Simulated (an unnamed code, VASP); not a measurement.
## Two plane-wave programs on ZrB

```
Zr B
1.0
     0.00000    2.29358    2.29358
     2.29358    0.00000    2.29358
     2.29358    2.29358    0.00000
Zr B
1 1
Direct
  0.00000 0.00000 0.00000
  0.50000 0.50000 0.50000
```

Alike in both runs: task single point; functional r2SCAN; k mesh 10 × 10 × 10; occupations gaussian, width 0.025 eV; collinear spin.

```csv
,VASP,unnamed code
version,VASP 6.6.1,unnamed code
potentials or method,"VASP PAW PBE potentials, release 64 (Zr_sv, B)",JTH PAW
plane-wave cutoff (eV),520,990
valence electrons in the cell,15,15
```

```tsv
	VASP	unnamed code	unnamed code less VASP
gap on the k mesh at the Fermi level (eV)	none	none	-
net moment per atom (μB)	0.00	0.03	+0.031
```

A gap of «none» marks a metal or a gap that the smearing closes. With one functional, cell and mesh, what is left measures potentials, basis and numerics.

Caveats: the magnetic or orbital state may not be the lowest (unnamed code).

Run times:

- unnamed code: 12 s of wall time on 1 thread of an Intel Xeon Platinum 8375C (Ice Lake), started by `dft run input.yaml --threads 1 --pin off --max-ram 2560MiB --backend cpu --events-out ev --progress --plain --runs-dir out`.

Each run was timed once on a host shared with other jobs, which can slow it. A time includes anything else that the run computed. The unnamed code was a development build. These times show the scale of the cost.
